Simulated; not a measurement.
**Bands of RbBH4**

```
CELL_PARAMETERS angstrom
2.56715 -2.68395 0.00000
2.56715 2.68395 0.00000
0.00000 0.00000 3.90980
ATOMIC_POSITIONS crystal
Rb 0.00000 0.00000 0.00000
B 0.50000 0.50000 0.50000
H 0.74100 0.50100 0.67300
H 0.25900 0.49900 0.67300
H 0.49900 0.25900 0.32700
H 0.50100 0.74100 0.32700
```

Atoms are numbered in the order listed.

The geometry is COD entry 4315654, unchecked; take it as a test cell.

The calculation used DFT, PBE, all-electron LAPW, scalar-relativistic.

Settings: a Γ-centred 6×6×6 k mesh, Fermi–Dirac smearing of 0.03 eV, basis error target 0.5 meV/atom, no spin polarisation.

Points in fractions of the reciprocal vectors of this cell: Γ (0, 0, 0), Y (-0.5, 0.5, 0), C0 (-0.479, 0.521, 0), Σ0 (0.479, 0.479, 0), Z (0, 0, 0.5), A0 (0.479, 0.479, 0.5), E0 (-0.479, 0.521, 0.5), T (-0.5, 0.5, 0.5). The path joins them by straight lines in the order Γ–Y–C0–Σ0–Γ–Z–A0–E0–T; legs that retrace an earlier one aren't tabulated. Energies are in eV from the top of the valence band.

List the levels at Y between -8 and 6 eV.

-6.61, -1.94, -1.63, -0.78.

List the levels at Γ between -8 and 6 eV.

-7.76, -1.57, -0.30, 0.00, 5.65, 5.72.

List the levels at E0 between -8 and 6 eV.

-6.06, -2.63, -2.39, -2.31.

What is the band gap?

5.38 eV, indirect from Γ to the line A0 (0.479, 0.479, 0.5)–E0 (-0.479, 0.521, 0.5).

Timing: the run behind this (6 atoms in its input) needed 48 s of wall time on 2 threads (processor not recorded). The program was a development build.
